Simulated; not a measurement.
Runs of the program on TiZn3. It takes space group Pm-3m (No. 221, cubic). Conventional cell: a = 3.881 Å, b = 3.881 Å, c = 3.881 Å, α = 90.00°, β = 90.00°, γ = 90.00°. Zn (site symmetry 4/mmm) is surrounded by 8 Zn at 2.74 Å and 4 Ti at 2.74 Å. Ti (site symmetry m-3m) is surrounded by 12 Zn at 2.74 Å. The cell comes from a database or a generator and needn't be the stable form of this composition.

```csv
level,cutoff (eV),gap on the mesh (eV),pressure (GPa)
r2SCAN,500,none,-0.2
BLYP,420,none,(b)
RPBE,420,none,7.0
PBEsol,420,none,(a)
revPBE,420,none,6.0
LDA,420,none,-6.4
```

Alike in all rows: task band structure; potentials or basis built-in PAW; no spin polarisation; cell as given; k mesh 5 × 5 × 5; smearing fermi-dirac 0.05 eV.

Problem. Fill in the values left out.

Solution. (a) -2.1; (b) 8.8.

Caveats: the PAW data sets come from PBE, with cores solved anew for the run's functional, which leaves a small shift of forces and pressure.

A gap of «none» marks a metal or a gap under the smearing width.

Runs at the PBE level aren't shown here.

Time and hardware: 6 timed runs behind this (inputs of 4 atoms) needed 3.5 to 6.7 s of wall time each (median 4.3 s), on 2 threads of Arm Neoverse V1. For example: RPBE band structure, 3.5 s; r2SCAN band structure, 6.7 s. Each time covers all that its run computed. The hosts were shared, and the program was a development build.
